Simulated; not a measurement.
A 3-atom cell of MgBr2 started from a crystallographic database, relaxed with r2SCAN+rVV10 in a PAW code. Space group P-3m1 (No. 164), trigonal; a = 3.827 Å, c = 6.270 Å in the conventional setting, 26.51 Å³ an atom. Mg has 6 Br at 2.67 Å; Br has 3 Mg at 2.67 Å.

The axes x, y and z are those of this cell:
```
Mg Br
1.0
     3.82723    0.00000    0.00000
    -1.91361    3.31448    0.00000
     0.00000    0.00000    6.27047
Mg Br
1 2
Cartesian
  0.0000 0.0000 0.0000
  0.0000 2.2097 1.4999
  1.9136 1.1048 4.7706
```

Unstrained: The PBE gap is direct at Γ: 4.364 eV. r2SCAN gives a direct gap of 5.204 eV at Γ. With HSE06 the gap is 5.585 eV and direct, at Γ. Meshes: PBE 12×12×4, r2SCAN 12×12×4, HSE06 6×6×4. Strains are changes of length per length. After each strain the atoms were relaxed again with r2SCAN+rVV10 within the symmetry that the strain leaves, so tilts or polar shifts that break it weren't tested; points keep the names that they have in the unstrained zone. The values are computed, spin-unpolarised, and not measurements.

Problem. Apply uniaxial +1.17 % along x, other directions held. How far does the gap move, against the unstrained cell?

Solution. PBE: the gap goes from 4.364 to 4.295 eV (-0.069 eV). r2SCAN: the gap goes from 5.204 to 5.128 eV (-0.076 eV). HSE06: the gap goes from 5.585 to 5.511 eV (-0.074 eV).

Problem. Apply uniaxial +3.79 % along z, other directions held. How far does the gap move, against the unstrained cell?

Solution. PBE: the gap goes from 4.364 to 4.500 eV (+0.136 eV); least and direct gap lie within 0.04 eV, so its kind isn't settled. r2SCAN: the gap goes from 5.204 to 5.334 eV (+0.130 eV); least and direct gap lie within 0.04 eV, so its kind isn't settled. HSE06: the gap goes from 5.585 to 5.724 eV (+0.139 eV); least and direct gap lie within 0.04 eV, so its kind isn't settled.

The runs are scalar-relativistic, without spin-orbit coupling.

The meshes of the hybrids are coarse, so their gaps aren't converged to the digits shown.

Time and hardware: 12 timed runs behind this (inputs of 3 atoms) took 1.8 to 78 s of wall time each (median 10 s), on 2 to 4 threads of Arm Neoverse N1 (where recorded). Among them: PBE band structure, 1.8 s on 2 threads; PBE single point (2 runs), 2.6 to 5.4 s each on 4 threads; r2SCAN single point (3 runs), 2.8 to 14 s each on 2 to 4 threads; r2SCAN+rVV10 relaxation, 16 s on 2 threads; HSE06 single point (3 runs), 32 to 78 s each on 2 to 4 threads. Each time covers all that its run computed. Some hosts were shared, and the program was a development build.
